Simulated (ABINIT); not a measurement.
TaRu:

```
Ta Ru
1.0
     3.05300    0.00000    0.00000
     0.00000    3.05300    0.00000
     0.00000    0.00000    3.38900
Ta Ru
1 1
Direct
  0.50000 0.50000 0.50000
  0.00000 0.00000 0.00000
```

Base run:

| Quantity | Value |
| --- | --- |
| Program | ABINIT 10.8.3 (patched build) |
| Functional | AM05 |
| Potentials or basis | JTH PAW PBE v2.0 |
| Cutoff | 626 eV |
| k mesh | 9 × 9 × 8 |
| Occupations | fermi-dirac, width 0.05 eV |
| Spin | no spin polarisation |

Its results: band gap on the k mesh none (metal or under the smearing width); pressure -6.3 GPa.

**Question.** After a change of settings the same cell gave: band gap on the k mesh none (metal or under the smearing width); pressure -0.6 GPa. Which change was it?
A. functional from AM05 to revPBE
B. functional from AM05 to WC
C. functional from AM05 to r2SCAN
D. functional from AM05 to BLYP

**Answer.** C.

Caveats: the PAW data sets were made with another functional, which shifts forces and pressure a little.

Runs at the PBE level aren't shown here.

Run times: 10 timed runs behind this (inputs of 2 atoms) needed 56 s to 5.3 min of wall time each (median 69 s), on one thread of Intel Xeon Platinum 8488C (Sapphire Rapids). Of these: BLYP single point, 67 s; SCAN single point, 5.3 min. This isn't a like-for-like benchmark. The hosts were shared, so the times are rough.
